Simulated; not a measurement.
TiRu: sound and stiffness along [100], [110] and [111]

These are results of an electronic-structure code, DFT r2SCAN, scalar-relativistic, plane waves, PAW, not measurements. Cutoff 500 eV, 14×14×14 k-points (Γ-centred), Fermi-Dirac smearing of 0.15 eV. No spin polarisation.

Equilibrium structure at this level:
```cif
data_structure
_symmetry_space_group_name_H-M 'Pm-3m'
_symmetry_Int_Tables_number 221
_cell_length_a 3.0663
_cell_length_b 3.0663
_cell_length_c 3.0663
_cell_angle_alpha 90.000
_cell_angle_beta 90.000
_cell_angle_gamma 90.000
_cell_volume 28.83
loop_
_atom_site_label
_atom_site_type_symbol
_atom_site_symmetry_multiplicity
_atom_site_Wyckoff_symbol
_atom_site_fract_x
_atom_site_fract_y
_atom_site_fract_z
_atom_site_occupancy
Ti1 Ti 1 b 0.50000 0.50000 0.50000 1
Ru1 Ru 1 a 0.00000 0.00000 0.00000 1
```

In a metal, frequencies and elastic constants depend on the k mesh and the smearing, soft modes and shear constants most.

With ions relaxed, on the cubic axes: C11 = 448.9, C12 = 118.9, C44 = 92.3 GPa. The density is 8.578 g/cm³.

Q: Is the crystal stable against strain, and how anisotropic is it?

A: Born's conditions hold: C11 + 2C12 = 686.6, C11 − C12 = 330.0 and C44 = 92.3 GPa are all positive. B = (C11 + 2C12)/3 = 228.9 GPa. The two shear moduli are C44 and C′ = (C11 − C12)/2 = 165.0 GPa, so Zener's ratio is A = C44/C′ = 0.56: the shear C44 is the soft one, as in NaCl, KCl, the halide perovskites and the bcc metals V, Nb, Cr and Mo. The Cauchy pressure C12 − C44 is 26.5 GPa; it would vanish for pair forces between atoms on inversion centres at zero pressure, and a positive value is usual with metallic or many-body binding.

Q: Give the sound speeds along the three symmetry directions.

A: The Christoffel equation gives ρv² for each branch:
```csv
direction,branch,ρv²,GPa,v (m/s)
[100],L,C11,448.9,7234
[100],T (×2),C44,92.3,3281
[110],L,(C11 + C12 + 2C44)/2,376.2,6622
[110],"T, u ∥ [001]",C44,92.3,3281
[110],"T, u ∥ [1-10]",(C11 − C12)/2,165.0,4386
[111],L,(C11 + 2C12 + 4C44)/3,352.0,6406
[111],T (×2),(C11 − C12 + C44)/3,140.8,4051
```

Q: How does Young's modulus depend on direction?

A: Inverting gives S11 = 2.505, S12 = -0.525, S44 = 10.831 TPa⁻¹. Along a unit vector (l, m, n), 1/E = S11 − 2(S11 − S12 − S44/2)(l²m² + m²n² + n²l²), where the last bracket is 0, 1/4 and 1/3 for [100], [110] and [111]: E = 399, 270 and 244 GPa. With A < 1 the cube edge is stiffest. For a film on (001), the biaxial modulus is C11 + C12 − 2C12²/C11 = 505 GPa and the normal strain is −2C12/C11 = -0.53 times the in-plane one.

Wall time of the runs: r2SCAN elastic-constant run (2 atoms), 5.6 min; r2SCAN phonon run, 6.2 min. They ran on one thread (processor not recorded). The times give a sense of scale, and aren't a controlled comparison. The program was a development build.
